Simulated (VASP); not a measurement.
A run of VASP 6.6.1 is set up as follows.

File INCAR:

```
SYSTEM = Cu10N
  PREC = Normal
  ENCUT = 450
  EDIFF = 1E-7
  ISMEAR = 1
  SIGMA = 0.1
  LREAL = Auto
  LASPH = .TRUE.
  NELM = 80
  ALGO = Fast
  ISIF = 2
  LWAVE = .FALSE.
  LCHARG = .FALSE.
  LDIPOL = .TRUE.
  IDIPOL = 3
  DIPOL = 0.5 0.5 0.480
  GGA = MK
  LUSE_VDW = .TRUE.
  AGGAC = 0.0
  PARAM1 = 0.1234
  PARAM2 = 0.711357
  ZAB_VDW = -1.8867
  LVHAR = .TRUE.
  LVACPOTAV = .TRUE.
  ICORELEVEL = 1
  KPAR = 4
```

File KPOINTS:

```
regular mesh
0
G
  8 8 1
  0 0 0
```

File POSCAR:

```
Cu10N                                   
1.0
    3.6070720000      0.0000000000      0.0000000000
    0.0000000000      3.6070720000      0.0000000000
    0.0000000000      0.0000000000     26.2141440000
  Cu              N             
    10     1
Selective dynamics
Direct
     0.0000000000000000    0.5000000000000000    0.3242524300000014   F   F   F
     0.5000000000000000    0.0000000000000000    0.3242524300000014   F   F   F
     0.5000000000000000    0.5000000000000000    0.3930525399999993   F   F   F
     0.0000000000000000    0.0000000000000000    0.3930525399999993   F   F   F
     0.0002327748815956    0.5002327748815956    0.4616581442121653   T   T   T
     0.4997672251184047    0.9997672251184044    0.4616581442121653   T   T   T
     0.4989812417734315    0.5010187582265685    0.5304392352433634   T   T   T
     0.0010187582265686    0.9989812417734316    0.5304392352433634   T   T   T
     0.0128854306938790    0.5128854306938790    0.6002392208283910   T   T   T
     0.4871145693061208    0.9871145693061210    0.6002392208283910   T   T   T
     0.7500000000000000    0.2500000000000000    0.6445141140542503   T   T   T
```

Potentials or basis: VASP PAW PBE potentials, release 64 (Cu, N).

Command:

```bash
$ cat potpaw_PBE.64/Cu/POTCAR potpaw_PBE.64/N/POTCAR > POTCAR
$ mpirun -np 4 vasp_std > vasp.out
```

Q: Predict the work function of the lower face.

A: 4.76 eV.

Q: What does it give for the work function of the upper face?

A: 7.06 eV.

Q: What does it give for the largest force?

A: 0.179 eV/Å.

Forces in eV/Å, atoms in the order of the input:
```
Cu  -0.004 -0.004  0.177
Cu   0.004  0.004  0.177
Cu  -0.006  0.006 -0.179
Cu   0.006 -0.006 -0.179
Cu   0.010  0.010  0.005
Cu  -0.010 -0.010  0.005
Cu   0.008 -0.008  0.001
Cu  -0.008  0.008  0.001
Cu   0.013  0.013  0.004
Cu  -0.013 -0.013  0.004
N    0.000  0.000 -0.014
```

Caveat: the PAW data sets were made with another functional, which shifts forces and pressure a little; the run has no spin polarisation.

Timing: the rev-vdW-DF2 single point behind this (11 atoms in its input) took 6 min of wall time on 4 MPI ranks of Intel Xeon Platinum 8259CL (Skylake/Cascade Lake). The host was shared, so the time is rough.
